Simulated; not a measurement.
The system is CaSi2Pd2.

```
CELL_PARAMETERS angstrom
-2.09925 2.09925 4.93849
2.09925 -2.09925 4.93849
2.09925 2.09925 -4.93849
ATOMIC_POSITIONS crystal
Pd 0.75000 0.25000 0.50000
Pd 0.25000 0.75000 0.50000
Ca 0.00000 0.00000 0.00000
Si 0.62120 0.62120 0.00000
Si 0.37880 0.37880 0.00000
```

The cell comes from a database or a generator and needn't be the stable form of this composition.

```yaml
Program: an electronic-structure code
Task: single point
Functional: PBE
Potentials_or_basis: built-in PAW
Cutoff: "420 eV (not typed: the program's choice for these potentials)"
k_mesh: 9 × 9 × 9
Occupations: fermi-dirac, width 0.05 eV
Spin: no spin polarisation
```

On this cell: pressure 1.9 GPa; largest force 0.150 eV/Å; band gap on the k mesh none (metal or under the smearing width).

The same run follows on a disturbed copy (atoms moved at random, drawn with an rms of 0.05 Å):

```
CELL_PARAMETERS angstrom
-2.09925 2.09925 4.93849
2.09925 -2.09925 4.93849
2.09925 2.09925 -4.93849
ATOMIC_POSITIONS crystal
Pd 0.73854 0.25529 0.49688
Pd 0.26348 0.74992 0.50859
Ca 0.98246 0.99800 0.97567
Si 0.61817 0.61557 0.00187
Si 0.38425 0.38207 0.01480
```

Question: What does the disturbed cell give?

Answer: The energy (extrapolated to zero smearing) moves by +14.6 meV/atom; pressure 2.2 GPa; largest force 0.737 eV/Å; band gap on the k mesh none (metal or under the smearing width).

Forces on the atoms (eV/Å):
```
Pd  -0.233  0.591 -0.163
Pd   0.304 -0.370 -0.318
Ca   0.117  0.409 -0.136
Si   0.112 -0.031  0.306
Si  -0.299 -0.598  0.310
```

Stress tensor (GPa, compression positive):
```
 2.43 -0.06 -0.66
-0.06  2.14 -1.11
-0.66 -1.11  2.03
```

Of two timed runs behind this (PBE single point; inputs of 5 atoms), the shorter needed 7.3 s of wall time and the longer 43 s, on 2 threads of Arm Neoverse V2. Launch command: `dft run input.yaml --threads 2 --pin off --max-ram 5120MiB --backend cpu --events-out ev --progress --plain --runs-dir out`. The hosts were shared, so the times are rough. The program was a development build.
